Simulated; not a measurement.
Density of states of MoSe2

Space group R3m:H (No. 160). a = 3.292 Å, b = 3.292 Å, c = 19.392 Å, α = 90.00°, β = 90.00°, γ = 120.00°
```
atom  site  symmetry       x       y       z
  Mo    3a        3m  0.0000  0.0000  0.3333
  Se    3a        3m  0.6667  0.3333  0.0830
  Se    3a        3m  0.3333  0.6667  0.2500
```

The runs use the primitive cell with vectors (1.646, 0.950, 6.464), (-1.646, 0.950, 6.464), (0.000, -1.901, 6.464) Å, to which the k mesh refers.

The cell comes from COD entry 1528933, which wasn't checked; take it as a given geometry.

Computed with an electronic-structure code, DFT, LDA, all-electron LAPW, scalar-relativistic.

Sampling and basis: a Γ-centred 13×13×13 k mesh, Fermi–Dirac smearing of 0.08 eV, basis error target 1 meV/atom, no spin polarisation.

States per eV and cell, averaged over 0.4 eV, from -6.7 to 6.3 eV, with energies (bin centres) from the valence-band top; empty bins are left out. The partial columns, the largest 5 alone, are projections on Löwdin-orthogonalised atomic shells (those that the program's projection atoms carry: the occupied ones and, for some elements, an empty d or f shell; other empty shells have no column), summed over atoms of an element. Weights on diffuse s and p shells depend on that basis and aren't pure angular character.

```csv
E (eV),total,Se 4p,Mo 4d,Se 4s,Mo 5s,Mo 4p
-6.6,0.13,0.09,0.03,0.00,0.01,0.00
-6.2,1.35,0.92,0.29,0.03,0.08,0.00
-5.8,2.83,1.80,0.83,0.04,0.11,0.01
-5.4,2.68,1.76,0.78,0.06,0.04,0.01
-5.0,0.98,0.68,0.25,0.03,0.01,0.00
-4.6,2.69,1.69,0.71,0.15,0.09,0.02
-4.2,2.61,1.54,0.75,0.17,0.09,0.01
-3.8,2.59,1.63,0.83,0.06,0.03,0.01
-3.4,3.08,1.76,1.22,0.04,0.01,0.01
-3.0,1.72,0.90,0.77,0.02,0.01,0.01
-2.6,2.54,1.52,0.92,0.05,0.01,0.01
-2.2,3.47,2.21,1.11,0.08,0.01,0.02
-1.8,2.45,1.77,0.57,0.04,0.01,0.01
-1.4,2.88,1.17,1.58,0.04,0.03,0.01
-1.0,2.23,0.79,1.35,0.03,0.02,0.00
-0.6,0.65,0.26,0.35,0.02,0.00,0.00
-0.2,0.13,0.04,0.07,0.01,0.00,0.00
1.0,1.43,0.37,0.97,0.02,0.03,0.00
1.4,3.20,0.82,2.22,0.05,0.04,0.00
1.8,4.06,1.21,2.56,0.09,0.08,0.00
2.2,3.31,1.47,1.61,0.07,0.01,0.00
2.6,2.47,1.10,1.16,0.06,0.01,0.00
3.0,1.32,0.61,0.57,0.04,0.01,0.00
3.4,1.85,0.94,0.79,0.04,0.01,0.00
3.8,2.35,1.05,1.06,0.11,0.01,0.00
5.0,0.28,0.02,0.01,0.00,0.10,0.00
5.4,0.58,0.05,0.02,0.02,0.19,0.00
5.8,0.98,0.08,0.03,0.03,0.25,0.00
6.2,0.85,0.07,0.03,0.04,0.22,0.00
```

(1) Which of the resolved shells contributes most in the top eV of the valence band?

## Answers

(1) Mo 4d, with 60 % of all states there; Se 4p follows with 36 %.

The run behind this (3 atoms in its input) took 4 min of wall time on one thread of Intel Xeon Platinum 8488C (Sapphire Rapids), with a peak memory of 1.2 GiB. Launch command: `dft run input.yaml --threads 1 --pin off --max-ram 6144MiB --backend cpu --events-out ev --progress --plain --runs-dir out`. The host was shared with other jobs. The program was a development build.
